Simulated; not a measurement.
# Bi (C2/m): a series of runs

The runs below take Bi through band structure, phonons, elastic constants, with PBEsol.

Program: an electronic-structure code. These are calculated values, not measurements. Logs are shortened: lines on timing, memory, paths and dates and some standing lists are left out, and cuts for length are marked.

## (1) Starting point

The structure is monoclinic, space group C2/m (No. 12). The conventional cell has a = 6.977 Å, b = 6.265 Å, c = 3.359 Å, α = 90.00°, β = 112.04°, γ = 90.00°. Bi (site symmetry m) has 6 Bi at 3.21 to 3.45 Å as nearest neighbours.

This isn't the form of Bi at room conditions, which is rhombohedral.

## (2) Band structure, PBEsol, spin-orbit coupling, no magnetisation

File input.yaml:

```yaml
crystal:
  lattice:
    - [3.488598, -3.132578, 0.0]
    - [3.488598, 3.132578, 0.0]
    - [-1.260235, 0.0, 3.11355]
  atoms:
    - { symbol: Bi, position: [0.753061, 0.753061, 0.857382] }
    - { symbol: Bi, position: [0.246939, 0.246939, 0.142618] }
hamiltonian:
  xc: pbesol
  pseudopotentials: { kind: paw_fr }
magnetization:
  noncollinear: true
  spin_orbit: true
kpoints:
  mp_grid: { grid: [6, 6, 9] }
  band_path:
    path:
      - [[0.0, 0.0, 0.0], [-0.5600545268, -0.5600545268, -0.387994671], [-0.2923401794, -0.2923401794, -0.5750158585], [-0.8277688743, -0.8277688743, 0.7990265165], [0.0, 0.0, 0.5], [-0.5, 0.5, 0.5], [-0.7076598206, 0.2923401794, 0.5750158585]]
      - [[-0.1722311257, 0.8277688743, -0.7990265165], [-0.4399454732, 0.5600545268, -0.612005329], [-0.5, 0.5, 0.0], [0.0, 0.0, 0.0], [-0.5, 0.0, -0.5]]
      - [[-0.5, 0.0, 0.0], [0.0, 0.0, 0.0]]
    npoints: 14
scf:
  occupations: { method: fermi_dirac, width: 0.05 }
  n_extra_bands: 6
output:
  forces: true
  stress: true
  eigenvalues: true
  fatbands: false
```

Potentials or basis: built-in PAW.

The run is started by

```console
$ dft run input.yaml --threads 2 --pin off --max-ram 5632MiB --backend cpu --events-out ev --progress --plain --runs-dir out
```

The log of the run:

```text
Warning: RAYON_NUM_THREADS=2 ignored (pool sized by the plan → 2); use --threads N
scf.n_extra_bands = 6 over 30 filled bands (N_el = 30.0): the run solves 36 bands
Engine: dft, aarch64-unknown-linux-gnu
Pseudopotentials: kind: paw_fr
Pseudopotential: Bi, paw_fr, valence charge 15, recommended cutoff 420 eV (normal), Bi.paw#standard-fr
Functional definition: PBEsol
  exchange = pbesol_x
  correlation = pbesol_c
non-collinear run that drives no moment, with spin-orbit: no starting moment large enough to seed its density (crystal.atoms[].spin), no starting occupations that ask for one, no magnetisation constraint and no magnetic field, so the semilocal B_xc is pinned to zero
Crystal: 2 atoms, lattice volume = 68.052 Å³
Basis set: ecut = 420 eV, 1329 PW (Γ), exchange–correlation on 64×64×48 points (8 copies of the dense FFT grid, shifted against one another)
Bands: 36, of which v1, the nominal top of the filled ones, is band 30 counted from 1 (29 counted from 0)
Symmetry: 4 space group operations + 4 with time reversal
Magnetic group: BNS 12.59 (UNI 66), of the structure as read, at distance tolerance 4.1e-5 Å
k-points: 97 of 324
Projection manifold: j_resolved (fully-relativistic pseudo-atomic orbitals)
Non-local potential: Bi, projectors of the file, l = 0: 2, l = 1: 4, l = 2: 4, l = 3: 4
PAW form: soft (Blöchl's): semilocal exchange-correlation on the pseudo side does not see the compensation charge
PAW frozen core: Bi, regenerated for the run's functional, and the local potential with it (the file was generated under x = pbe(κ = 0.804, μ = 0.2195149727645171), c = pbe(β = 0.06672455060314922))
PAW one-centre angular grid: Bi, 590 points (default); XC on 64 Gauss nodes
Initial density: superposition of atomic densities (chi_scale 0.1, normalization cell)
Initial wavefunctions: pseudopotential atomic-orbital guess
Functional: x = pbesol(κ = 0.804, μ = 0.12345679012345678), c = pbesol(β = 0.046)
SCF iter   1: F=—  HF=-24565.760131 eV  |F-HF|=—  |Δ(HF+E_count)|=         —  Δρ=6.96e-3  dr2=3.12e-2  dr2_m=0.00e0 (ungated)  ethr=3.10e-3  |M|=0.00e0 ∫|m|=0.00e0 μB  |m|>n=0.0e0 m-floor=0.0e0 τ_xc=0.0e0  β_m=0.30  ⟨swp⟩=9.4  Hψ=9621  notcnv=0
preconditioner: auto → Kerker (q_TF=auto, 2.380 Å⁻¹)  [metal: Δε(μ)=0.020 eV  Ē_g=19.092 eV  σ=0.050 eV  W_gap=0.10  n_scr=16 (ndim 8)  ℏωp=24.7 eV  f_vac=0.000  D(μ)=0.97/eV (n_scr^D=4)]
spin=Noncollinear: Kerker preconditioning applied to the charge; magnetization (m_x, m_y, m_z) channels mix plain (no charge-response kernel on spin).
SCF iter   2: F=—  HF=-24565.758302 eV  |F-HF|=—  |Δ(HF+E_count)|=   1.83e-3  Δρ=5.40e-3  dr2=1.89e-2  dr2_m=0.00e0 (ungated)  ethr=1.04e-4  |M|=0.00e0 ∫|m|=0.00e0 μB  |m|>n=0.0e0 m-floor=0.0e0 τ_xc=0.0e0  β_m=0.65  ⟨swp⟩=1.7  Hψ=2238  notcnv=0  defer=32
SCF iter   3: F=—  HF=-24565.757699 eV  |F-HF|=—  |Δ(HF+E_count)|=   6.03e-4  Δρ=1.07e-3  dr2=8.17e-4  dr2_m=0.00e0 (ungated)  ethr=6.30e-5  |M|=0.00e0 ∫|m|=0.00e0 μB  |m|>n=0.0e0 m-floor=0.0e0 τ_xc=0.0e0  β_m=0.82  ⟨swp⟩=2.2  Hψ=3054  notcnv=0  defer=32
SCF iter   4: F=—  HF=-24565.757654 eV  |F-HF|=—  |Δ(HF+E_count)|=   4.52e-5  Δρ=3.80e-4  dr2=6.15e-5  dr2_m=0.00e0 (ungated)  ethr=2.72e-6  |M|=0.00e0 ∫|m|=0.00e0 μB  |m|>n=0.0e0 m-floor=0.0e0 τ_xc=0.0e0  β_m=0.81  ⟨swp⟩=2.0  Hψ=3167  notcnv=0  defer=32
SCF iter   5: F=—  HF=-24565.757651 eV  |F-HF|=—  |Δ(HF+E_count)|=   3.70e-6  Δρ=1.15e-4  dr2=1.51e-5  dr2_m=0.00e0 (ungated)  ethr=2.05e-7  |M|=0.00e0 ∫|m|=0.00e0 μB  |m|>n=0.0e0 m-floor=0.0e0 τ_xc=0.0e0  β_m=0.91  ⟨swp⟩=2.0  Hψ=3166  notcnv=0  defer=32
SCF iter   6: F=—  HF=-24565.757652 eV  |F-HF|=—  |Δ(HF+E_count)|=   1.40e-6  Δρ=3.17e-5  dr2=1.27e-6  dr2_m=0.00e0 (ungated)  ethr=5.04e-8  |M|=0.00e0 ∫|m|=0.00e0 μB  |m|>n=0.0e0 m-floor=0.0e0 τ_xc=0.0e0  β_m=0.95  ⟨swp⟩=2.1  Hψ=2061  notcnv=0  defer=32
SCF iter   7: F=-24565.757652 eV  HF=-24565.757652 eV  |F-HF|=4.40e-10  |Δ(HF+E_count)|=   3.21e-8  Δρ=5.16e-6  dr2=2.65e-8  dr2_m=0.00e0 (ungated)  ethr=3.33e-10  |M|=0.00e0 ∫|m|=0.00e0 μB  |m|>n=0.0e0 m-floor=0.0e0 τ_xc=0.0e0  ⟨swp⟩=5.8  Hψ=8374  notcnv=0
SCF 1 converged in 7 iterations: F = -24565.757652 eV  dr2 = 2.65e-8
NSCF: frozen V_eff on 157 k-points
SCF converged after 7 iterations
Magnetization: |M| = 0.0000 μB,  M = (+0.0000, +0.0000, +0.0000) μB
Absolute magnetization: 0.0000 μB (∫|m|)
  site 0: m = (+0.0000, +0.0000, +0.0000) μB, |m| = 0.0000 μB  (R = 1.32 Å)
  site 1: m = (+0.0000, +0.0000, +0.0000) μB, |m| = 0.0000 μB  (R = 1.32 Å)
Free energy (F): -24565.757652 eV
Harris-Foulkes:  -24565.757652 eV  (|F-HF|=4.40e-10)
Internal energy: -24565.749507 eV  (E = F + TS)
E sigma→0 (E₀):  -24565.753580 eV
Entropy (-TS):   -0.008145 eV (-4.072 meV/atom)
Fermi energy:    9.899599 eV
--- Per-component energies (eV) ---
  E_band       = -202.820220
  E_kinetic    = 607.740300
  E_local      = -3007.496807  (includes V_loc(G=0)·N_el)
  E_nonlocal   = 1125.509134
  E_hartree    = 968.753510
  E_xc         = -301.112613
  E_vxc        = -288.532034  (∫ρ·V_xc dr)
  E_paw        = -21102.729985  (= ΣΔE_a)
  E_vpaw       = -577.542291  (= ΣTr[D̂ρ^β])
  E_aug_tail   = -0.000803  (compensation charges beyond the density's cutoff)
  E_ewald      = -2856.616562
  E_core_change = 0.204318  (= ΣΔE_core)
  E_smearing   = -0.008145  (= −TS)
  E_closure    = -0.000000  (closes the sum)
  Σ components = -24565.757652   (vs F -24565.757652, Δ=0.00e0)
--- Forces (eV/Å), atoms counted from 1 ---
  atom   1  Bi     0.02101729     0.00000000     0.01767936
  atom   2  Bi    -0.02101729    -0.00000000    -0.01767936
  max |Σ_I F_I| component: 3.47e-18 eV/Å
--- Stress (GPa, compression-positive) ---
       -1.402032       0.000000      -0.340602
        0.000000      -1.606335      -0.000000
       -0.340602      -0.000000      -0.726550
  P = ⅓ Tr σ = -1.2450 GPa (-12.450 kbar)
--- Band table (eV; the first three rows and the last of 97) ---
  k-point 0: bands = ["-14.1885", "-14.1885", "-14.1747", "-14.1747", "-14.1644", "-14.1644", "-14.1114", "-14.1114", "-11.2476", "-11.2476", "-11.2355", "-11.2355", "-11.2081", "-11.2081", "-11.1673", "-11.1673", "-11.0918", "-11.0918", "-11.0373", "-11.0373", "-2.8863", "-2.8863", "1.0890", "1.0890", "6.2962", "6.2962", "7.7422", "7.7422", "11.5047", "11.5047", "12.8693", "12.8693", "14.1704", "14.1704", "14.3038", "14.3038"]
  k-point 1: bands = ["-14.1850", "-14.1850", "-14.1721", "-14.1721", "-14.1595", "-14.1595", "-14.1132", "-14.1132", "-11.2450", "-11.2450", "-11.2252", "-11.2252", "-11.1952", "-11.1952", "-11.1692", "-11.1692", "-11.0971", "-11.0971", "-11.0438", "-11.0438", "-2.7139", "-2.7139", "1.1354", "1.1354", "6.4451", "6.4451", "7.9505", "7.9505", "11.0248", "11.0248", "12.5944", "12.5944", "13.1123", "13.1123", "13.7472", "13.7472"]
  k-point 2: bands = ["-14.1799", "-14.1799", "-14.1613", "-14.1613", "-14.1485", "-14.1485", "-14.1180", "-14.1180", "-11.2408", "-11.2408", "-11.2001", "-11.2001", "-11.1746", "-11.1746", "-11.1594", "-11.1594", "-11.1089", "-11.1089", "-11.0591", "-11.0591", "-2.2103", "-2.2103", "1.2628", "1.2628", "6.7930", "6.7930", "8.4870", "8.4870", "9.3443", "9.3443", "10.8680", "10.8680", "12.4531", "12.4531", "13.5695", "13.5695"]
  k-point 96: bands = ["-14.1699", "-14.1699", "-14.1469", "-14.1469", "-14.1275", "-14.1275", "-14.1240", "-14.1240", "-11.2120", "-11.2120", "-11.1901", "-11.1901", "-11.1676", "-11.1676", "-11.1490", "-11.1490", "-11.0803", "-11.0803", "-11.0744", "-11.0744", "0.0037", "0.0037", "0.8264", "0.8264", "6.0816", "6.0816", "6.7707", "6.7707", "8.1107", "8.1107", "9.2349", "9.2349", "11.5173", "11.5173", "12.1564", "12.1564"]
```

Wall time 43 s (2 threads of Arm Neoverse V2, shared host); peak memory 0.64 GiB.

Results:

```yaml
Free_energy: -24565.7577 eV
Pressure: -1.2 GPa
Largest_force: 0.027 eV/Å
Band_gap_on_the_k_mesh: none (metal or under the smearing width)
```

Forces on the atoms (eV/Å):
```
Bi   0.021  0.000  0.018
Bi  -0.021  0.000 -0.018
```

Stress tensor (GPa, compression positive):
```
-1.40  0.00 -0.34
 0.00 -1.61  0.00
-0.34  0.00 -0.73
```

Levels at the corners of the path, in eV from the Fermi level:
```
point  band 26  band 27  band 28  band 29  band 30  band 31  band 32  band 33  band 34  band 35
    Γ    -3.60    -2.16    -2.16     1.61     1.61     2.97     2.97     4.27     4.27     4.40
    Y    -3.44    -2.95    -2.95    -1.68    -1.68    -0.49    -0.49     1.92     1.92     2.08
    F    -3.32    -3.04    -3.04    -1.39    -1.39    -0.87    -0.87     1.58     1.58     2.66
    H    -3.20    -1.50    -1.50     0.11     0.11     1.30     1.30     2.34     2.34     3.85
    Z    -3.93    -2.96    -2.96    -1.16    -1.16     1.05     1.05     1.54     1.54     2.21
    I    -3.84    -3.28    -3.28    -1.73    -1.73    -0.40    -0.40     1.43     1.43     1.90
   F1    -3.32    -3.04    -3.04    -1.39    -1.39    -0.87    -0.87     1.58     1.58     2.66
   H1    -3.20    -1.50    -1.50     0.11     0.11     1.30     1.30     2.34     2.34     3.85
   Y1    -3.44    -2.95    -2.95    -1.68    -1.68    -0.49    -0.49     1.92     1.92     2.08
    X    -4.90    -4.88    -4.88     2.79     2.79     3.41     3.41     5.57     5.57     5.95
    Γ    -3.60    -2.16    -2.16     1.61     1.61     2.97     2.97     4.27     4.27     4.40
    N    -4.27    -3.39    -3.39    -1.46    -1.46     0.78     0.78     2.35     2.35     2.41
    M    -1.64    -1.50    -1.50    -0.20    -0.20    -0.13    -0.13     3.61     3.61     4.66
    Γ    -3.60    -2.16    -2.16     1.61     1.61     2.97     2.97     4.27     4.27     4.40
```

Caveat: the PAW data sets come from PBE, with cores solved anew for the run's functional, which leaves a small shift of forces and pressure.

[end of part 1 of 2]
